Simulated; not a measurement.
LuRu₃B₂

**What was measured.** A cell as deposited of hexagonal LuRu3B2 (space group P6/mmm), temperature not stated, from the Crystallography Open Database (1980, doi:10.1021/ic50213a022), has a, c = 5.439, 3.016 Å and 12.88 Å³/atom.

Computed with an electronic-structure code (plane waves, PAW, 500 eV cutoff): r²SCAN, scalar-relativistic, no spin polarisation, Γ-centred 6×6×10 mesh, 0.05 eV Gaussian smearing. The datasets are the program's generated set soft_2.

```yaml
crystal:
  lattice:
    - [5.43980, 0.00000, 0.00000]
    - [-2.71990, 4.71100, 0.00000]
    - [0.00000, 0.00000, 3.00807]
  atoms:
    - { symbol: Lu, position: [0.00000, 0.00000, 0.00000] }
    - { symbol: B, position: [0.33333, 0.66667, 0.00000] }
    - { symbol: B, position: [0.66667, 0.33333, 0.00000] }
    - { symbol: Ru, position: [0.50000, 0.00000, 0.50000] }
    - { symbol: Ru, position: [0.50000, 0.50000, 0.50000] }
    - { symbol: Ru, position: [0.00000, 0.50000, 0.50000] }
```

The chain of runs began from a cell as deposited in COD, expanded in volume.

The cell above was scaled in volume, and shape and atoms were relaxed at each volume within its symmetry. Energies are counted from the cell above.

Cell and atoms are those of this level's equilibrium.

| V (Å³/atom) | ΔE (meV/atom) | P (GPa) |
| --- | --- | --- |
| 12.33 | 16.7 | 10.8 |
| 12.59 | 4.0 | 5.1 |
| 12.85 | 0.0 | 0.0 |
| 13.10 | 3.7 | -4.6 |
| 13.36 | 14.5 | -8.7 |
| 13.75 | 42.2 | -14.2 |

Task: What do the points give for the equilibrium volume, the bulk modulus and its pressure derivative (third-order Birch–Murnaghan)?

Result: V0 = 12.85 Å³/atom, B0 = 242 GPa, B0′ = 4.3.

B0·V0 = 242.1 GPa × 12.85 Å³ = 19.41 eV/atom sets the scale: near the minimum ΔE ≈ ½ B0 V0 x², with x = V/V0 − 1, and a pressure of 2.4 GPa squeezes the volume by about 1 %. At the ends of the curve: x = −4.0 % predicts 15.5 meV/atom and the run gives 16.7; x = +7.0 % predicts 47.6 meV/atom and the run gives 42.2. Compression costs more and expansion less than the parabola says, since the crystal stiffens as it shrinks; B0′ measures that.

**Comparison.** The computed cell (5.440, 3.008 Å, 12.85 Å³/atom) differs from the database's by −0.2 % in volume, about −0.1 % in length. Agreement this close is partly luck: the calculation is for a static lattice, the crystal has zero-point motion and thermal expansion.

No spin–orbit coupling, a notable omission for heavy elements. The cell is a metal with an odd number of electrons, and spin polarisation wasn't tried.

Wall-clock times with 6 atoms in the input, where recorded: r2SCAN fixed-volume relaxation (5 runs), 12 to 19 s each; r2SCAN single point, 43 s. They ran on 4 threads of Intel Xeon Platinum 8259CL (Skylake/Cascade Lake). Launch command: `dft run input.yaml --threads 4 --pin off --max-ram 8192MiB --backend cpu --events-out ev --progress --plain --runs-dir out`. Each time covers all that its run computed. The hosts were shared with other jobs. The program was a development build.
